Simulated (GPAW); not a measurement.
Write an ASE script for GPAW 26.7.0 that does the following.

- Task: relaxation of cell and atoms
- Functional: PBEsol
- Dispersion: D4
- Potentials or basis: PAW data sets generated in the run's folder for this functional
- Cutoff: 600 eV
- Basis: pw
- k mesh: 6 × 6 × 4
- Occupations: fermi-dirac, width 0.05 eV
- Spin: no spin polarisation
- Maxiter: 150
- Optimizer: BFGS
- Fmax: 0.02 eV/Å
- Max steps: 60
- Convergence: density=1e-05 forces=0.0001

Al3Cu2:

```
Cu Al
1.0
     4.09195    0.00000    0.00000
    -2.04598    3.54373    0.00000
     0.00000    0.00000    4.99278
Cu Al
2 3
Direct
  0.66667 0.33333 0.16049
  0.33333 0.66667 0.83951
  0.66667 0.33333 0.65007
  0.33333 0.66667 0.34993
  0.00000 0.00000 0.00000
```

The cell comes from a database or a generator and needn't be the stable form of this composition.

One way to write it, as run:

run.py

```python
from ase import Atoms
from ase.calculators.mixing import SumCalculator
from ase.filters import FrechetCellFilter
from ase.io import write
from ase.optimize import BFGS
from dftd4.ase import DFTD4
from gpaw import GPAW, PW, setup_paths

setup_paths.insert(0, '.')

atoms = Atoms(['Cu', 'Cu', 'Al', 'Al', 'Al'],
              cell=[[4.0919516368, 0.0, 0.0],
                    [-2.0459758184, 3.5437340685, 0.0],
                    [0.0, 0.0, 4.9927787]],
              scaled_positions=[[0.6666666667, 0.3333333333, 0.16048787],
                                [0.3333333333, 0.6666666667, 0.83951213],
                                [0.6666666667, 0.3333333333, 0.65007465],
                                [0.3333333333, 0.6666666667, 0.34992535],
                                [0.0, 0.0, 0.0]],
              pbc=True)

calc = GPAW(mode=PW(600),
            xc='PBEsol',
            kpts={'size': (6, 6, 4), 'gamma': True},
            occupations={'name': 'fermi-dirac', 'width': 0.05},
            nbands=32,
            convergence={'density': 1e-05, 'forces': 0.0001},
            maxiter=150,
            txt='gpaw.txt')
atoms.calc = SumCalculator([calc, DFTD4(method='pbesol')])
opt = BFGS(FrechetCellFilter(atoms), trajectory='relax.traj', logfile='-')
done = opt.run(fmax=0.02, steps=60)
calc.write('gs.gpw')
write('result.traj', atoms)
print('Converged:', done)
print('Cell:', atoms.cell.cellpar().round(4))
print('Volume:', round(atoms.get_volume(), 4))
print(atoms.get_scaled_positions().round(5))
```

Potentials or basis: PAW data sets generated in the run's folder for this functional, pw.

Run with:

```sh
$ gpaw-setup -f PBEsol Al Cu
$ OMP_NUM_THREADS=1 python run.py
```

Results of the run:

```json
{
 "Relaxed volume": "14.28 Å³/atom",
 "Relaxed cell": "a = 4.065 Å, b = 4.065 Å, c = 4.988 Å, α = 90.00°, β = 90.00°, γ = 120.00°",
 "Space group after relaxing (to 0.05 Å)": "P-3m1 (No. 164)",
 "Energy gained by relaxing": "1.2 meV/atom",
 "Ionic steps": "7",
 "Pressure after relaxing": "0.1 GPa",
 "Largest force after relaxing": "0.014 eV/Å",
 "Band gap on the k mesh": "none (metal or under the smearing width)",
 "Dispersion energy per atom": "-0.244 eV"
}
```

Caveat: with this Cu data set, volumes or pressures lay over 1.5 % or 2 GPa off other programs in two to four cells of ten; the real-space grid changes only in steps as the cell moves; pairwise dispersion overbinds metals, which lowers pressure and volume.

It took 3.4 min on 1 thread of Arm Neoverse V2, on a shared host, peak memory 0.32 GiB.
